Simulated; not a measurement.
A plane-wave DFT run (scalar-relativistic PAW potentials unless the input names others): input and command.

```yaml
crystal:
  lattice:
    - [3.2063043154, 0.0, 0.0]
    - [0.0, 3.2063043154, 0.0]
    - [0.0, 0.0, 3.2063043154]
  atoms:
    - { symbol: Zn, position: [0.5, 0.5, 0.5] }
    - { symbol: Au, position: [0.0, 0.0, 0.0] }
basis:
  ecutwfc: 420
kpoints:
  mp_grid: { grid: [1, 1, 1] }
hamiltonian:
  xc: pbe
scf:
  occupations: { method: gaussian, width: 0.1 }
  max_iter: 60
output:
  forces: true
  eigenvalues: true
  stress: true
relax:
  adjacent_minimum: "off"
  f_tol: 0.01
  max_steps: 60
  cell: { stress_tol: 0.1 }
```

```bash
dft run input.yaml --threads 1 --pin off --max-ram 1331MiB --backend cpu --events-out ev --progress --plain --runs-dir out
```

Abridged log:
```
Basis set: ecut = 420 eV, 619 PW (Γ), exchange–correlation on 48×48×48 points (8 copies of the dense FFT grid, shifted against one another)
Bands: 20, of which v1, the nominal top of the filled ones, is band 16 counted from 1 (15 counted from 0)
Symmetry: 48 space group operations
k-points: 1
SCF iter   1: F=—  HF=-16468.915679 eV  |F-HF|=—  |Δ(HF+E_count)|=         —  Δρ=5.10e-2  dr2=6.73e-1  ethr=1.77e-3  ⟨swp⟩=5.0  Hψ=79  notcnv=0
SCF iter   2: F=—  HF=-16468.698661 eV  |F-HF|=—  |Δ(HF+E_count)|=   2.17e-1  Δρ=2.65e-2  dr2=7.06e-2  ethr=1.77e-3  ⟨swp⟩=3.0  Hψ=38  notcnv=0
SCF iter   3: F=—  HF=-16468.681033 eV  |F-HF|=—  |Δ(HF+E_count)|=   1.76e-2  Δρ=1.18e-2  dr2=1.10e-2  ethr=2.28e-4  ⟨swp⟩=2.0  Hψ=37  notcnv=0
SCF iter   4: F=—  HF=-16468.680033 eV  |F-HF|=—  |Δ(HF+E_count)|=   1.00e-3  Δρ=4.74e-3  dr2=2.88e-3  ethr=3.56e-5  ⟨swp⟩=2.0  Hψ=35  notcnv=0
SCF iter   5: F=—  HF=-16468.678876 eV  |F-HF|=—  |Δ(HF+E_count)|=   1.16e-3  Δρ=7.65e-4  dr2=6.00e-5  ethr=9.29e-6  ⟨swp⟩=2.0  Hψ=27  notcnv=0
SCF iter   6: F=—  HF=-16468.678906 eV  |F-HF|=—  |Δ(HF+E_count)|=   3.05e-5  Δρ=6.49e-5  dr2=5.70e-7  ethr=1.94e-7  ⟨swp⟩=3.0  Hψ=52  notcnv=0
SCF iter   7: F=-16468.678906 eV  HF=-16468.678906 eV  |F-HF|=2.00e-8  |Δ(HF+E_count)|=   1.65e-7  Δρ=1.75e-5  dr2=5.14e-8  ethr=3.23e-10  ⟨swp⟩=6.0  Hψ=98  notcnv=0
SCF 1 converged in 7 iterations: F = -16468.678906 eV  dr2 = 5.14e-8
relax step   1: F+E_penalty+E_count = -16468.67890616 eV  Δ(F+E_penalty+E_count) = +0.000e0 eV  max|allowed force component| = 1.379e-25 eV/Å  Δτ_max = 0.0000 Å  P = +4.302 GPa  Ω = 32.962 Å³  (7 SCF iters, dr2 threshold 1.00e-7 eV, accepted)
Crystal: 2 atoms, lattice volume = 35.101 Å³
Basis set: ecut = 420 eV, 691 PW (Γ), exchange–correlation on 48×48×48 points (8 copies of the dense FFT grid, shifted against one another)
Initial density: handed on by an earlier stage of this run
Initial wavefunctions: those handed on with the density
SCF iter   1: F=—  HF=-16468.682370 eV  |F-HF|=—  |Δ(HF+E_count)|=         —  Δρ=5.10e-3  dr2=6.09e-3  ethr=1.94e-5  ⟨swp⟩=1.0  Hψ=125  notcnv=0
   ...
SCF iter   3: F=—  HF=-16468.692416 eV  |F-HF|=—  |Δ(HF+E_count)|=   3.98e-7  Δρ=3.92e-5  dr2=1.42e-7  ethr=2.73e-9  ⟨swp⟩=2.0  Hψ=30  notcnv=0
SCF iter   4: F=-16468.692416 eV  HF=-16468.692416 eV  |F-HF|=9.20e-10  |Δ(HF+E_count)|=   2.49e-8  Δρ=8.03e-6  dr2=6.26e-9  ethr=4.34e-10  ⟨swp⟩=4.0  Hψ=69  notcnv=0
SCF 4 converged in 4 iterations: F = -16468.692416 eV  dr2 = 6.26e-9
relax step   4: F+E_penalty+E_count = -16468.69241639 eV  Δ(F+E_penalty+E_count) = -9.451e-5 eV  max|allowed force component| = 2.301e-30 eV/Å  Δτ_max = 0.0000 Å  P = -0.003 GPa  Ω = 34.065 Å³  energy of the carried Pulay correction = -8.088e-4 eV  (4 SCF iters, dr2 threshold 1.35e-7 eV, accepted)
Initial wavefunctions: pseudopotential atomic-orbital guess (no wavefunctions were taken with the density)
SCF iter   1: F=—  HF=-16468.693943 eV  |F-HF|=—  |Δ(HF+E_count)|=         —  Δρ=6.84e-4  dr2=6.99e-6  ethr=2.50e-8  ⟨swp⟩=3.0  Hψ=139  notcnv=0
SCF iter   2: F=—  HF=-16468.694438 eV  |F-HF|=—  |Δ(HF+E_count)|=   4.95e-4  Δρ=4.12e-4  dr2=1.08e-5  ethr=2.26e-8  ⟨swp⟩=3.0  Hψ=43  notcnv=0
SCF iter   3: F=—  HF=-16468.694585 eV  |F-HF|=—  |Δ(HF+E_count)|=   1.46e-4  Δρ=1.41e-4  dr2=7.12e-7  ethr=2.26e-8  ⟨swp⟩=2.0  Hψ=34  notcnv=0
SCF iter   4: F=—  HF=-16468.694668 eV  |F-HF|=—  |Δ(HF+E_count)|=   8.38e-5  Δρ=2.31e-5  dr2=6.21e-8  ethr=2.30e-9  ⟨swp⟩=2.0  Hψ=34  notcnv=0
SCF iter   5: F=—  HF=-16468.694669 eV  |F-HF|=—  |Δ(HF+E_count)|=   3.67e-7  Δρ=8.15e-6  dr2=3.55e-9  ethr=2.00e-10  ⟨swp⟩=3.0  Hψ=43  notcnv=0
SCF iter   6: F=-16468.694669 eV  HF=-16468.694669 eV  |F-HF|=8.00e-11  |Δ(HF+E_count)|=   7.03e-8  Δρ=5.57e-7  dr2=4.55e-11  ethr=1.00e-12  ⟨swp⟩=3.0  Hψ=83  notcnv=0
SCF 5 converged in 6 iterations: F = -16468.694669 eV  dr2 = 4.55e-11
SCF converged after 6 iterations
Free energy (F): -16468.694669 eV
Harris-Foulkes:  -16468.694669 eV  (|F-HF|=8.00e-11)
Internal energy: -16468.588666 eV  (E = F + TS)
E sigma→0 (E₀):  -16468.641668 eV
Entropy (-TS):   -0.106003 eV (-53.001 meV/atom)
Fermi energy:    19.973652 eV
--- Forces (eV/Å), atoms counted from 1 ---
  atom   1  Zn     0.00000000     0.00000000     0.00000000
  atom   2  Au     0.00000000     0.00000000     0.00000000
--- Stress (GPa, compression-positive) ---
       -0.028190       0.000000       0.000000
        0.000000      -0.028190       0.000000
        0.000000       0.000000      -0.028190
  P = ⅓ Tr σ = -0.0282 GPa (-0.282 kbar)
--- Relaxed structure (4 steps of the walk, 4 accepted, 1 SCFs on fresh bases) ---
  F+E_penalty+E_count = -16468.69466890 eV   max|allowed force component| = 1.669e-26 eV/Å   (the final SCF, on the basis selected at the relaxed cell)
  cell:  # Å, volume = 34.0651 Å³
    - [3.24167864, 0.0, 0.0]
    - [0.0, 3.24167864, 0.0]
    - [0.0, 0.0, 3.24167864]
  atoms:
    - { symbol: Zn, position: [0.5, 0.5, 0.5] }
    - { symbol: Au, position: [0.0, 0.0, 0.0] }
```

Question: What should be changed?

Answer: The fault is one k-point for a small cell (kpoints.mp_grid.grid: [14, 14, 14] → [1, 1, 1], the first being the value of the sound run). Setting it back cures it. The run converged all the same, with an energy at zero smearing 68.54 meV/atom above the reference's, a relaxed volume of 17.03 Å³/atom, pressure -0.03 GPa, largest force 0.000 eV/Å, no gap on the mesh, so convergence alone doesn't show that an input is right. A reference run from the same start on usual settings converged, and the end of its own relaxation has a relaxed volume of 16.19 Å³/atom, pressure -0.06 GPa, largest force 0.000 eV/Å, no gap on the mesh.

Cost: of two timed runs behind this (inputs of 2 atoms), the shorter needed 1.3 s of wall time and the longer 9.8 s, on one thread (processor not recorded). Of these: PBE cell relaxation, 9.8 s. The program was a development build.
